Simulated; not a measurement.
# AlCuCl₄: which input changes reach the field gradients?

Cell: a computed structure from the Materials Project (it need not be an observed phase), taken as it stands.

Space group P-42c (No. 112); a = 5.4351, c = 9.9769 Å.

```csv
site,Wyckoff,site symmetry,x,y,z
Al,2d,222.,0.0000,0.5000,0.2500
Cu,2e,-4..,0.0000,0.0000,0.0000
Cl,8n,1,0.2717,0.2329,0.8725
```

One atom of each set is listed.

Reference run. The numbers come from a DFT calculation (PBE, plane waves and PAW, scalar-relativistic, 420 eV cutoff, Γ-centred 5×5×3 k-points, Fermi–Dirac smearing 0.02 eV).

It gives V_zz (10²¹ V/m²) Cl 12.00 (η 0.83), Cu -0.40 (η 0.00), Al -0.11 (η 0.54). Each of these runs changes the input as listed (caps on SCF iterations aside):

A. basis.ecutwfc: not typed → 120 eV
B. hamiltonian.hubbard: not typed → {sites: [{species: Cu, l: d, u_eff: 6.0}], double_counting: fll}

(1) Which of these changes matter for the gradients?

Results:

(1) 

```json
{"run": "A", "Cl V_zz (η)": "-9.05 (0.98)", "Cu V_zz (η)": "1.46 (0.00)", "Al V_zz (η)": "-0.33 (0.28)", "largest change of a gradient tensor, all atoms": "3.54", "note": "converged; cutoff below the recommended one; on Cl and Al the largest value lies along another axis"}
{"run": "B", "Cl V_zz (η)": "12.06 (0.80)", "Cu V_zz (η)": "-0.079 (0.00)", "Al V_zz (η)": "-0.16 (0.40)", "largest change of a gradient tensor, all atoms": "0.37", "note": "converged"}
```

Run A moves them most, on Cl (V_zz from 12.00 to -9.05); against its own size the tensor moves most on Cu among sites above 0.3 (by 1.86, V_zz from -0.40 to 1.46). Run A holds a cutoff far too low, so its numbers aren't properties of the crystal.

Timing: 3 timed runs behind this (inputs of 12 atoms) took 10 to 38 s of wall time each, on one thread of Arm Neoverse V1. Launch command: `dft run input.yaml --threads 1 --pin off --max-ram 2560MiB --backend cpu --events-out ev --progress --plain --runs-dir out`. The hosts were shared with other jobs. The program was a development build.
